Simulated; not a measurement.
**TiPd: enthalpy under pressure, worked through**

These are results of an electronic-structure code, DFT r2SCAN, scalar-relativistic, plane waves, PAW, not measurements. (500 eV cutoff, 14×14×14 k-mesh, Gaussian smearing of 0.10 eV, no spin polarisation)

The relaxed crystal:

```
CELL_PARAMETERS angstrom
3.15539 0.00000 0.00000
0.00000 3.15539 0.00000
0.00000 0.00000 3.15539
ATOMIC_POSITIONS crystal
Ti 0.50000 0.50000 0.50000
Pd 0.00000 0.00000 0.00000
```

Cell and atoms were relaxed at each target pressure within the start's symmetry (Pm-3m), at zero temperature; other phases can be more stable under pressure. H = E + PV with P the target; E is the free energy at the smearing used, whose derivative the pressure is, per atom and counted from zero pressure.

```tsv
P (GPa)	V (Å³/atom)	E − E0 (meV)	H − H0 (meV)
0	15.708	0.0	0.0
2	15.523	1.1	194.9
5	15.266	6.7	483.1
10	14.884	24.5	953.4
20	14.244	83.6	1861.7
40	13.282	260.3	3576.4
```

Thermodynamics gives dH/dP = V along a relaxed path. Integrate V over P by the trapezoid rule and compare with the computed enthalpies.

With 1 eV/Å³ = 160.22 GPa, each step adds the mean volume times ΔP / 160.22:
```tsv
P (GPa)	∫V dP (meV)	H − H0 (meV)	difference (meV)
2	194.9	194.9	0.0
5	483.2	483.1	0.1
10	953.6	953.4	0.2
20	1862.6	1861.7	0.9
40	3580.7	3576.4	4.4
```

V(P) curves upward, so the trapezoid rule runs high; integrating a smooth curve through the same points (P as a polynomial of degree 4 in ln V) puts that excess at about 4.3 meV at 40 GPa, against the 4.4 meV found.

At 40 GPa, how much of the enthalpy change is stored energy and how much is the PV term?

E rises by 260 meV/atom and PV is 40 × 13.282 / 160.22 = 3316 meV/atom, so PV makes 93 % of ΔH. So between rival structures at high pressure a small difference in volume can outweigh the difference in energy: 1 % of this volume is worth 33.2 meV/atom at this pressure.

What bulk modulus do the lowest pressures give?

From the pressures that the runs reached, -2.02 GPa (15.906 Å³) and 1.99 GPa (15.523 Å³), B = −ΔP/Δln V = 4.01 / 0.0244 = 165 GPa, a mean over that range.

Time and hardware: 7 of the runs behind this (inputs of 2 atoms) needed 37 to 63 s of wall time each (median 60 s), on one thread of Arm Neoverse N1 or Arm Neoverse V2. For example: r2SCAN cell relaxation, 37 s. Launch command: `dft run input.yaml --threads 1 --pin off --max-ram 2560MiB --backend cpu --events-out ev --progress --plain --runs-dir out`. The hosts were shared, so the times are rough. The program was a development build.
